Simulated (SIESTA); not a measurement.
AlP:

```xyz
2
Lattice="0.0000 2.7255 2.7255 2.7255 0.0000 2.7255 2.7255 2.7255 0.0000" Properties=species:S:1:pos:R:3 pbc="T T T"
P     4.0882    4.0882    4.0882
Al    0.0000    0.0000    0.0000
```

Base run:

```yaml
Program: SIESTA 5.4.2
Functional: LDA
Potentials_or_basis: PseudoDojo 0.4 standard (LDA files)
Basis: DZP (energy shift 0.003 Ry)
Grid_cutoff: 500 Ry
Energy_shift: 0.003 Ry
k_mesh: 8 × 8 × 8
Occupations: fermi-dirac, width 0.05 eV
Spin: no spin polarisation
```

Its results: band gap on the k mesh 1.44 eV, indirect (least direct gap 3.50 eV); pressure -0.1 GPa.

Task: The run is repeated on the same cell with these changes: functional from LDA to PBEsol; potentials or basis from PseudoDojo 0.4 standard (LDA files) to PseudoDojo 0.4 standard (PBEsol files). What comes out?

Result: Band gap on the k mesh 1.42 eV, indirect (least direct gap 3.56 eV); pressure 1.9 GPa.

Caveats: the basis of atomic orbitals isn't converged, which shifts pressures, moduli and gaps.

Wall time of the runs with 2 atoms in the input: LDA band structure, 37 s; PBEsol band structure, 38 s. They ran on one thread of Arm Neoverse V1. Launch command: `siesta AlP.fdf > AlP.out 2>&1`. This isn't a like-for-like benchmark. The hosts were shared with other jobs, which can slow a run.
